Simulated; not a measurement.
NiH under changes of volume

One of the cells (6.216 Å³/atom); the others are scaled copies at fixed shape and fractional positions:

```xyz
2
Lattice="0.0000 1.8387 1.8387 1.8387 0.0000 1.8387 1.8387 1.8387 0.0000" Properties=species:S:1:pos:R:3 pbc="T T T"
Ni    0.0000    0.0000    0.0000
H     1.8387    1.8387    1.8387
```

The cell comes from a database or a generator and needn't be the stable form of this composition.

| Item | Value |
| --- | --- |
| Program | unnamed code |
| Functional | PBE |
| Potentials or basis | built-in PAW |
| Cutoff | 420 eV (not typed: the program's choice for these potentials) |
| k mesh | 12 × 12 × 12 |
| Occupations | fermi-dirac, width 0.05 eV |
| Spin | collinear spin, ferromagnetic start |
| Starting moments | [1.0, 0.0] μB |

```tsv
volume (Å³/atom)	energy over the lowest point (meV/atom)	pressure (GPa)
5.843	41.79	24.4
5.967	25.32	18.3
6.092	?	?
6.216	5.42	7.9
6.340	1.08	3.5
6.465	0.00	-0.5
6.589	1.84	-4.1
```

What does the run at 6.092 Å³/atom give?

Energy over the lowest point 13.36 meV/atom; pressure 12.8 GPa.

Worked out: A Birch-Murnaghan fit of order 3 (a polynomial in V^(-2/3)) to the other rows has its minimum at 6.45 Å³/atom with B0 = V·E''(V) = 197 GPa and B' = 4.7. It gives 13.30 meV/atom at 6.092 Å³/atom, against the run's 13.36, and -dE/dV = 12.7 GPa, against 12.8.

Energies are extrapolated to zero smearing.

Caveats: the starting moments weren't kept.

Timing: 7 timed runs behind this (PBE single point; inputs of 2 atoms) needed 2.4 to 3.4 s of wall time each (median 3 s), on one thread of Intel Xeon at 2.3 GHz. Launch command: `dft run input.yaml --threads 1 --pin off --max-ram 3584MiB --backend cpu --events-out ev --progress --plain --runs-dir out`. The hosts were shared, and the program was a development build.
